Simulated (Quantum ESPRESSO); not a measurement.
The system is MnPt3.

```
CELL_PARAMETERS angstrom
3.90000 0.00000 0.00000
0.00000 3.90000 0.00000
0.00000 0.00000 3.90000
ATOMIC_POSITIONS crystal
Pt 0.50000 0.50000 0.00000
Pt 0.50000 0.00000 0.50000
Pt 0.00000 0.50000 0.50000
Mn 0.00000 0.00000 0.00000
```

```yaml
Program: Quantum ESPRESSO 7.5
Task: relaxation of cell and atoms
Functional: PBEsol
Dispersion: D3(BJ)
Potentials_or_basis: GBRV 1.5 PBEsol
Cutoff: 612 eV
Density_cutoff: 4898 eV
k_mesh: 3 × 3 × 3
Occupations: fermi-dirac, width 0.05 eV
Spin: collinear spin, ferromagnetic start
Starting_moments: "[0.0, 0.0, 0.0, 4.0] μB"
```

At the start: pressure -11.3 GPa; volume 14.83 Å³/atom.

Where does the relaxation end?

Over 4 steps the energy falls by 21.9 meV/atom and the volume is 14.17 Å³/atom (-4.4 %); space group Pm-3m (No. 221, to 0.05 Å); moment 4.39 μB per cell.

Step by step:
| step | energy change (eV) | largest force (eV/Å) | pressure (GPa) | volume (Å³) |
| --- | --- | --- | --- | --- |
| 1 | 0.0000 | 0.0000 | -11.29 | 59.32 |
| 2 | -0.0390 | 0.0000 | -8.76 | 58.66 |
| 3 | -0.0873 | 0.0000 | 0.73 | 56.53 |
| 4 | -0.0876 | 0.0000 | -0.05 | 56.69 |

Final structure:
```
Pt Mn
1.0
     3.84144    0.00000    0.00000
     0.00000    3.84144    0.00000
     0.00000    0.00000    3.84144
Pt Mn
3 1
Direct
  0.50000 0.50000 0.00000
  0.50000 0.00000 0.50000
  0.00000 0.50000 0.50000
  0.00000 0.00000 0.00000
```

Caveat: the k mesh is coarse (spacing up to 0.54 Å⁻¹), so the values aren't converged; pairwise dispersion overbinds metals, which lowers pressure and volume.

Run time: the PBEsol+D3(BJ) cell relaxation behind this (4 atoms in its input) needed 63 s of wall time on 2 MPI ranks of Arm Neoverse V2. The host was shared with other jobs, which can slow a run.
